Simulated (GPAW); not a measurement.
Crystal: Co3W.

```
W Co
1.0
     3.56687    0.00000    0.00000
     0.00000    3.56687    0.00000
     0.00000    0.00000    3.56687
W Co
1 3
Direct
  0.00000 0.00000 0.00000
  0.00000 0.50000 0.50000
  0.50000 0.00000 0.50000
  0.50000 0.50000 0.00000
```

The cell comes from a database or a generator and needn't be the stable form of this composition.

- Program: GPAW 26.7.0
- Task: relaxation of cell and atoms
- Functional: PBEsol
- Dispersion: D3(BJ)
- Potentials or basis: PAW data sets generated in the run's folder for this functional
- Cutoff: 600 eV
- Basis: pw
- k mesh: 6 × 6 × 6
- Occupations: fermi-dirac, width 0.05 eV
- Spin: collinear spin, ferromagnetic start
- Starting moments: [0.0, 2.0, 2.0, 2.0] μB

At the start: pressure -11.0 GPa; volume 11.34 Å³/atom.

Question: How do energy, volume and symmetry change on relaxing?

Answer: Over 4 steps the energy falls by 11.3 meV/atom and the volume is 10.94 Å³/atom (-3.6 %); space group Pm-3m (No. 221, to 0.05 Å); moment 0.36 μB per cell.

Step by step:
```csv
step,energy change (eV),largest force (eV/Å),pressure (GPa),volume (Å³)
1,0.0000,0.0000,-11.00,45.38
2,-0.0200,0.0000,-8.65,45.00
3,-0.0445,0.0000,0.52,43.69
4,-0.0451,0.0000,-0.02,43.76
```

Final structure:
```
CELL_PARAMETERS angstrom
3.52401 0.00000 0.00000
0.00000 3.52401 0.00000
0.00000 0.00000 3.52401
ATOMIC_POSITIONS crystal
W 0.00000 0.00000 0.00000
Co 0.00000 0.50000 0.50000
Co 0.50000 0.00000 0.50000
Co 0.50000 0.50000 0.00000
```

Caveat: each step starts from the last one's moments, so a moment once lost doesn't come back; the real-space grid changes only in steps as the cell moves; pairwise dispersion overbinds metals, which lowers pressure and volume.

The PBEsol+D3(BJ) cell relaxation behind this (4 atoms in its input) took 3.4 min (wall time) on one thread of Arm Neoverse V2. The host was shared, so the time is rough.
